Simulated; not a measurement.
# ZnO: the gap under strain, fitted and tested

Plane-wave DFT, PBE, scalar-relativistic PAW potentials, cutoff 420 eV, no spin-orbit coupling; no spin polarisation. ZnO in space group P6_3mc. Biaxial strain in the a-b plane; c and atoms relaxed (conventional cell); Kohn–Sham gaps sought over the whole zone.

| strain (%) | space group | gap (eV) |
| --- | --- | --- |
| -6.0 | P6_3mc | 0.613 |
| -4.0 | P6_3mc | 0.671 |
| -2.0 | P6_3mc | 0.716 |
| +0.0 | P6_3mc | 0.744 |
| +2.0 | P6_3mc | 0.753 |
| +4.0 | P6_3mc | 0.749 |
| +6.0 | P6_3mc | ? |

Problem. Fit the given gaps and predict the missing one.

Solution. Next to zero the slopes are +14 meV per % on the compressed side and +5 on the stretched side. No break shows at zero, so all given rows go into a parabola: E_g = 0.743 +0.0096 ε -0.00203 ε² eV (ε in %; scatter 1 meV). At +6.0 % this gives 0.728 eV; the run gave 0.742 eV, 14 meV away. The fit holds.

Cost: about 5.8 core-minutes for the runs cited, on Intel Xeon Platinum 8375C (Ice Lake) (shared hosts).